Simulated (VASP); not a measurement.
Write the native input for VASP 6.6.1 that does the following.

```
Task                   : single point
Functional             : PBEsol
Potentials or basis    : VASP PAW PBE potentials, release 64 (Ta_pv, Al, O)
Cutoff                 : 520 eV
k mesh                 : 6 × 6 × 10
Occupations            : gaussian, width 0.02 eV
Spin                   : no spin polarisation
Dipole correction      : no
Further INCAR settings : ALGO = Fast; EDIFF = 1e-06; NBANDS = 28
```

The structure of TaAlO4 lies in POSCAR:

```
TaAlO4
1.0
    3.2182548480     -3.2953814479      0.0000000000
    3.2182548480      3.2953814479      0.0000000000
    0.0000000000      0.0000000000      3.0020930735
Ta Al O
1 1 4
Direct
    0.0000000000      0.0000000000      0.0000000000
    0.5000000000      0.5000000000      0.5000000000
    0.6916771197      0.6916771197      0.0000000000
    0.7998776466      0.2001223534      0.5000000000
    0.2001223534      0.7998776466      0.5000000000
    0.3083228803      0.3083228803      0.0000000000
```

The cell comes from a database or a generator and needn't be the stable form of this composition.

The cell isn't the ideal one: level of theory: DFT PBEsol, scalar-relativistic, plane waves, PAW, at the base's geometry.

One way to write it, as run:

INCAR

```
SYSTEM = TaAlO4
PREC     = Accurate       ! precision mode
ENCUT    = 520            ! plane-wave cutoff, eV
EDIFF    = 1E-6           ! SCF threshold, eV
ISMEAR   = 0              ! smearing method
SIGMA    = 0.02           ! smearing width, eV
LREAL    = .False.        ! projectors in reciprocal space
LASPH    = .True.         ! aspherical terms in the spheres
NELM     = 100            ! most SCF steps
ALGO     = Fast           ! electronic algorithm
ISIF     = 2              ! what is computed and relaxed
LWAVE    = .False.        ! write WAVECAR
LCHARG   = .True.         ! write CHGCAR
GGA      = PS             ! functional
LELF     = .True.         ! ELF
LVHAR    = .True.       
NBANDS   = 28             ! bands
```

KPOINTS

```
regular mesh
0
Gamma
  6 6 10
  0 0 0
```

Potentials or basis: VASP PAW PBE potentials, release 64 (Ta_pv, Al, O).

Run with:

```bash
$ cat potpaw_PBE.64/Ta_pv/POTCAR potpaw_PBE.64/Al/POTCAR potpaw_PBE.64/O/POTCAR > POTCAR
$ mpirun -np 1 vasp_std > vasp.out
```

It gave:

The pressure is -5.6 GPa and the largest force is 0.120 eV/Å. The band gap on the k mesh is 1.80 eV, direct.

Caveat: the PAW data sets were made with another functional, which shifts forces and pressure a little; spin-orbit coupling is left out, which moves the levels of the heavy elements.

Run time: 110 s on 1 thread of Intel(R) Xeon(R) Platinum 8488C (Sapphire Rapids) (shared host), peak memory 0.26 GiB.
